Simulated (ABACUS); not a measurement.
# LaC2 (I4/mmm) in ABACUS: reference runs

How does LaC2 come out in PBE? The cell is run as given and disturbed.

Everything below comes from runs of ABACUS 3.10.1. Logs are shortened: lines on timing, memory, paths and dates and some standing lists are left out, and cuts for length are marked.

## 1. The structure

Symmetry: I4/mmm, No. 139, tetragonal system. The conventional cell has a = 3.934 Å, b = 3.934 Å, c = 6.572 Å, α = 90.00°, β = 90.00°, γ = 90.00°. Around La (site symmetry 4/mmm) lie 10 C at 2.65 to 2.85 Å. Around C (site symmetry 4mm) lie 1 C at 1.27 Å.

## 2. Single point, PBE

The input, INPUT:

```
INPUT_PARAMETERS
suffix              LaC2
calculation         scf
basis_type          pw
pseudo_dir          ./
symmetry            1
dft_functional      pbe
ecutwfc             111
pseudo_rcut         10
nspin               1
nbands              14
ks_solver           dav
smearing_method     fd
smearing_sigma      0.00367493
scf_thr             1e-08
scf_nmax            100
mixing_type         broyden
mixing_beta         0.7
cal_force           1
cal_stress          1
kpar                4
```

The input, STRU:

```
ATOMIC_SPECIES
La 138.9055 La.upf
C 12.0110 C.upf

LATTICE_CONSTANT
1.8897261246

LATTICE_VECTORS
-1.9670000000 1.9670000000 3.2860000000
1.9670000000 -1.9670000000 3.2860000000
1.9670000000 1.9670000000 -3.2860000000

ATOMIC_POSITIONS
Direct

La
0.0
1
0.0000000000 0.0000000000 0.0000000000 1 1 1

C
0.0
2
0.5970000000 0.5970000000 0.0000000000 1 1 1
0.4030000000 0.4030000000 0.0000000000 1 1 1
```

The input, KPT:

```
K_POINTS
0
Gamma
10 10 10 0 0 0
```

Potentials or basis: PseudoDojo NC SR 0.4.1 PBE standard, plane waves.

Launch:

```bash
$ OMP_NUM_THREADS=1 mpirun -np 4 abacus > log
```

running log:

```text
ABACUS v3.10.1

               Atomic-orbital Based Ab-initio Computation at UStc

 ------------------------------------------------------------------------------------

 READING GENERAL INFORMATION
                           global_out_dir = OUT.LaC2/
                           global_in_card = INPUT
                               pseudo_dir = ./
[... 8 lines left out ...]

 READING ATOM TYPE 1
                               atom label = La
                      L=0, number of zeta = 1
                      L=1, number of zeta = 1
                      L=2, number of zeta = 1
             number of atom for this type = 1

 READING ATOM TYPE 2
                               atom label = C
                      L=0, number of zeta = 1
                      L=1, number of zeta = 1
                      L=2, number of zeta = 1
             number of atom for this type = 2

                        TOTAL ATOM NUMBER = 3
DIRECT COORDINATES
    atom                   x                   y                   z     mag                  vx                  vy                  vz
taud_La1            0.0000000000        0.0000000000        0.0000000000  0.0000        0.0000000000        0.0000000000        0.0000000000
taud_C1            0.5970000000        0.5970000000        0.0000000000  0.0000        0.0000000000        0.0000000000        0.0000000000
taud_C2            0.4030000000        0.4030000000        0.0000000000  0.0000        0.0000000000        0.0000000000        0.0000000000

                          Volume (Bohr^3) = 343.189
                             Volume (A^3) = 50.8552

 Lattice vectors: (Cartesian coordinate: in unit of a_0)
               -1.967              +1.967              +3.286
               +1.967              -1.967              +3.286
               +1.967              +1.967              -3.286
 Reciprocal vectors: (Cartesian coordinate: in unit of 2 pi/a_0)
                   +0           +0.254194           +0.152161
            +0.254194                  +0           +0.152161
            +0.254194           +0.254194                  +0
 The esolver type has been set to : ksdft_pw

                PAO radial cut off (Bohr) = 10

 Read in pseudopotential file is La.upf
                     pseudopotential type = NC
          exchange-correlation functional = PBE
                 nonlocal core correction = 1
                        valence electrons = 11
                                     lmax = 3
                           number of zeta = 4
                     number of projectors = 8
                           L of projector = 0
                           L of projector = 0
                           L of projector = 1
                           L of projector = 1
                           L of projector = 2
                           L of projector = 2
                           L of projector = 3
                           L of projector = 3
                PAO radial cut off (Bohr) = 10

 Read in pseudopotential file is C.upf
                     pseudopotential type = NC
          exchange-correlation functional = PBE
                 nonlocal core correction = 1
                        valence electrons = 4
                                     lmax = 1
                           number of zeta = 2
                     number of projectors = 4
                           L of projector = 0
                           L of projector = 0
                           L of projector = 1
                           L of projector = 1
     initial pseudo atomic orbital number = 18

 SETUP THE ELECTRONS NUMBER
            electron number of element La = 11
      total electron number of element La = 11
             electron number of element C = 4
       total electron number of element C = 8
            AUTOSET number of electrons:  = 19
                           occupied bands = 10
                                   NBANDS = 14
                                   NLOCAL = 27

%%%%%%%%%%%%%%%%%%%%%%%%%%%%%%%%%%%%%%%%%%%%%%%%%%%%%%%%%%%%%%%%%%%%%%%%%%%%%%%%%%%%%%%%%%%%%%%%%%%%%%%%%%
 Warning: the number of valence electrons in pseudopotential > 3 for La: [Xe] 5d1 6s2
 Pseudopotentials with additional electrons can yield (more) accurate outcomes, but may be less efficient.
 If you're confident that your chosen pseudopotential is appropriate, you can safely ignore this warning.
%%%%%%%%%%%%%%%%%%%%%%%%%%%%%%%%%%%%%%%%%%%%%%%%%%%%%%%%%%%%%%%%%%%%%%%%%%%%%%%%%%%%%%%%%%%%%%%%%%%%%%%%%%

 SETUP THE PLANE WAVE BASIS
 energy cutoff for charge/potential (unit:Ry) = 444
            fft grid for charge/potential = [ 60, 60, 60 ]
                        fft grid division = [ 1, 1, 1 ]
        big fft grid for charge/potential = [ 60, 60, 60 ]
                                     nbxx = 216000
                                     nrxx = 216000

[... 62 lines left out ...]
                     BRAVAIS LATTICE NAME = 06. Tetrogonal I (body-centered)
                                    ibrav = 6
                       right hand lattice = 1
                        ROTATION MATRICES = 16
                               nkstot_ibz = 102
K-POINTS REDUCTION ACCORDING TO SYMMETRY
     IBZ    DIRECT_X    DIRECT_Y    DIRECT_Z  WEIGHT  ibz2bz
       1  0.00000000  0.00000000  0.00000000  0.0010       0
       2 -0.10000000  0.00000000  0.10000000  0.0080       1
       3 -0.20000000  0.00000000  0.20000000  0.0080       2
       4 -0.30000000  0.00000000  0.30000000  0.0080       3
       5 -0.40000000  0.00000000  0.40000000  0.0080       4
       6  0.50000000  0.00000000  0.50000000  0.0040       5
[... 22 lines left out ...]
      29  0.50000000  0.40000000  0.10000000  0.0160      45
      30 -0.40000000  0.40000000  0.00000000  0.0040      46
[... 72 further k points ...]

                               nkstot now = 102
[... K-POINTS DIRECT COORDINATES: 102 rows ...]

           k-point number in this process = 26
       minimum distributed K point number = 25
[... stars of the k points ...]

[... K-POINTS CARTESIAN COORDINATES: 26 rows ...]

[... K-POINTS DIRECT COORDINATES: 26 rows ...]

 SETUP PLANE WAVES FOR WAVE FUNCTIONS
     energy cutoff for wavefunc (unit:Ry) = 111
              fft grid for wave functions = [ 60, 60, 60 ]
                    number of plane waves = 8875
                         number of sticks = 685

 PARALLEL PW FOR WAVE FUNCTIONS
     PROC   COLUMNS(POT)             PW
        1            685           8875
 --------------- sum -------------------
        1            685           8875

 SETUP NONLOCAL PSEUDOPOTENTIALS IN PLANE WAVE BASIS
 La non-local projectors:
 projector 1 L=0
 projector 2 L=0
 projector 3 L=1
 projector 4 L=1
 projector 5 L=2
 projector 6 L=2
 projector 7 L=3
 projector 8 L=3
 C non-local projectors:
 projector 1 L=0
 projector 2 L=0
 projector 3 L=1
 projector 4 L=1
      TOTAL NUMBER OF NONLOCAL PROJECTORS = 48

 Init Non-Local PseudoPotential table :
 Init Non-Local-Pseudopotential done.

                                     npwx = 6813

 Make real space PAO into reciprocal space.
       max mesh points in Pseudopotential = 1001
     dq(describe PAO in reciprocal space) = 0.01
                                    max q = 1269

 number of pseudo atomic orbitals for La is 4
WARNING: norm of atomic wavefunction # 3 of atomic type La is 0.999607, renormalized
WARNING: norm of atomic wavefunction # 4 of atomic type La is 0.997969, renormalized

 number of pseudo atomic orbitals for C is 2
WARNING: norm of atomic wavefunction # 2 of atomic type C is 0.999989, renormalized

 -------------------------------------------
 SELF-CONSISTENT
 -------------------------------------------
                                 init_chg = atomic

 PW ALGORITHM --------------- ION=   1  ELEC=   1--------------------------------

 Density error is 0.670295699636
                          Error Threshold = 0.01
----------------------------------------------------------
     Energy           Rydberg                 eV
----------------------------------------------------------
 E_KohnSham     -94.0948050426       -1280.2255007784
 E_Harris       -92.7029180681       -1261.2879069529
 E_Fermi        0.7427547135         10.1056963195
----------------------------------------------------------
[... 75 lines left out ...]
 Density error is 4.69592612034e-09
                          Error Threshold = 1.64940466435e-09
----------------------------------------------------------
     Energy           Rydberg                 eV
----------------------------------------------------------
 E_KohnSham     -94.3445009568       -1283.6227879784
 E_KS(sigma->0) -94.3441332235       -1283.6177847112
 E_Harris       -94.3444288940       -1283.6218075142
 E_band         -1.8728773494        -25.4818036067
 E_one_elec     -1.9798385381        -26.9370852378
 E_Hartree      10.8952235736        148.2371215855
 E_xc           -25.2219449395       -343.1621658199
 E_Ewald        -78.0372055863       -1061.7506519717
 E_entropy(-TS) -0.0007354664        -0.0100065344
 E_descf        0.0000000000         0.0000000000
 E_exx          0.0000000000         0.0000000000
 E_Fermi        0.7818291302         10.6373310329
----------------------------------------------------------

 charge density convergence is achieved
 final etot is -1283.622788 eV
 EFERMI = 10.637331033 eV

 STATE ENERGY(eV) AND OCCUPATIONS    NSPIN == 1
 1/26 kpoint (Cartesian) = 0.0000 0.0000 0.0000 (6813 pws)
       1       -21.9270     0.00200000
       2       -5.45850     0.00200000
       3       -5.45850     0.00200000
       4       -5.32221     0.00200000
       5       -4.31809     0.00200000
       6        5.65532     0.00200000
       7        5.78682     0.00200000
       8        7.30767     0.00200000
       9        7.30767     0.00200000
      10        10.5764     0.00154346
      11        10.5764     0.00154346
      12        11.1768    4.11997e-08
      13        13.1290    4.55445e-25
      14        13.2676    2.84743e-26
[... 66 lines left out ...]
       1       -21.8503     0.00800000
       2       -6.87717     0.00800000
       3       -5.49414     0.00800000
       4       -5.41685     0.00800000
       5       -2.92354     0.00800000
       6        4.01399     0.00800000
       7        5.61975     0.00800000
       8        5.96825     0.00800000
       9        8.29139     0.00800000
      10        11.6782    7.28237e-12
      11        12.1195    1.06844e-15
      12        12.6145    5.36793e-20
      13        13.0075    2.06995e-23
      14        13.0193    1.63636e-23

[... levels at 20 further k points ...]

------------------------------------------------------------------------------------------
 TOTAL-FORCE (eV/Angstrom)
------------------------------------------------------------------------------------------
                       La1         0.0000000000         0.0000000000         0.0000000000
                        C1         0.0000000000         0.0000000000         1.2561900192
                        C2         0.0000000000         0.0000000000        -1.2561900192
------------------------------------------------------------------------------------------

----------------------------------------------------------------
 TOTAL-STRESS (KBAR)
----------------------------------------------------------------
         8.7293883863        -0.0000000000         0.0000000000
        -0.0000000000         8.7293883863        -0.0000000000
         0.0000000000         0.0000000000        46.9330801334
----------------------------------------------------------------
 TOTAL-PRESSURE: 21.463952 KBAR

 --------------------------------------------
 !FINAL_ETOT_IS -1283.6227879783507433 eV
 --------------------------------------------
```

Wall time 1.9 min (4 MPI ranks of Intel Xeon Platinum 8488C (Sapphire Rapids), shared host); peak memory 0.68 GiB.

What came out:

```
Free energy            : -1283.6228 eV
Pressure               : 2.1 GPa
Largest force          : 1.256 eV/Å
Band gap on the k mesh : none (metal or under the smearing width)
```

Forces in eV/Å, atoms in the order of the input:
```
La   0.000  0.000  0.000
C    0.000  0.000  1.256
C    0.000  0.000 -1.256
```

Caveat: there are fewer bands than atomic start orbitals, so a level may be missed at k points of high symmetry; forces of over 1 eV/Å show positions far from the minimum, so gaps and moduli don't describe the material at rest. Spin-orbit coupling is left out, which matters for the levels of La.

## 3. Single point, PBE (atoms moved at random, drawn with an rms of 0.05 Å)

INPUT, as its differences from that of step 2:

```diff
@@ -20,2 +20,4 @@
 cal_stress          1
-kpar                4
+out_chg             1
+out_pot             2
+out_elf             1
```

The input, STRU:

```
ATOMIC_SPECIES
La 138.9055 La.upf
C 12.0110 C.upf

LATTICE_CONSTANT
1.8897261246

LATTICE_VECTORS
-1.9670000000 1.9670000000 3.2860000000
1.9670000000 -1.9670000000 3.2860000000
1.9670000000 1.9670000000 -3.2860000000

ATOMIC_POSITIONS
Direct

La
0.0
1
-0.0113930000 -0.0006350000 -0.0093760000 1 1 1

C
0.0
2
0.5854430000 0.5994060000 -0.0043670000 1 1 1
0.3997610000 0.3937780000 -0.0040170000 1 1 1
```

KPT is that of step 2.

Potentials or basis: PseudoDojo NC SR 0.4.1 PBE standard, plane waves.

Launch:

```bash
$ OMP_NUM_THREADS=1 mpirun -np 4 abacus > log
```

Run time: 11 min. Hardware: 4 MPI ranks of Intel Xeon Platinum 8488C (Sapphire Rapids), shared host; peak memory 1.2 GiB.

The run converged. Its results:

```
Free energy            : -1283.6269 eV
Pressure               : 1.2 GPa
Largest force          : 0.460 eV/Å
Band gap on the k mesh : none (metal or under the smearing width)
```

Forces in eV/Å, atoms in the order of the input:
```
La  -0.019  0.138 -0.100
C   -0.090  0.034  0.449
C    0.109 -0.172 -0.349
```

Stress tensor (GPa, compression positive):
```
 0.95 -0.04  0.21
-0.04  0.92 -0.20
 0.21 -0.20  1.67
```

Levels at points of the mesh, in eV from the Fermi level:
```tsv
k point	band 5	band 6	band 7	band 8	band 9	band 10	band 11	band 12	band 13	band 14
(0.00, 0.00, 0.00)	-14.85	-5.00	-4.82	-3.25	-3.25	-0.09	-0.08	0.58	1.86	2.46
(0.50, 0.00, 0.00)	-13.46	-6.59	-4.98	-4.58	-2.36	1.08	1.48	2.01	2.40	2.42
(0.00, 0.50, 0.00)	-13.46	-6.68	-4.93	-4.61	-2.26	1.00	1.50	2.02	2.41	2.42
(0.50, 0.50, 0.00)	-14.82	-5.13	-3.60	-3.50	-3.13	-2.21	2.09	2.19	2.23	2.35
(0.00, 0.00, 0.50)	-14.82	-5.13	-3.60	-3.52	-3.13	-2.19	2.10	2.19	2.23	2.35
(0.50, 0.00, 0.50)	-13.46	-6.59	-4.98	-4.58	-2.36	1.08	1.48	2.01	2.40	2.42
(0.00, 0.50, 0.50)	-13.46	-6.69	-4.93	-4.61	-2.26	1.00	1.50	2.02	2.41	2.42
(0.50, 0.50, 0.50)	-14.77	-5.48	-3.43	-3.43	-2.73	-0.68	2.22	2.27	2.30	2.30
```

Caveat: there are fewer bands than atomic start orbitals, so a level may be missed at k points of high symmetry.
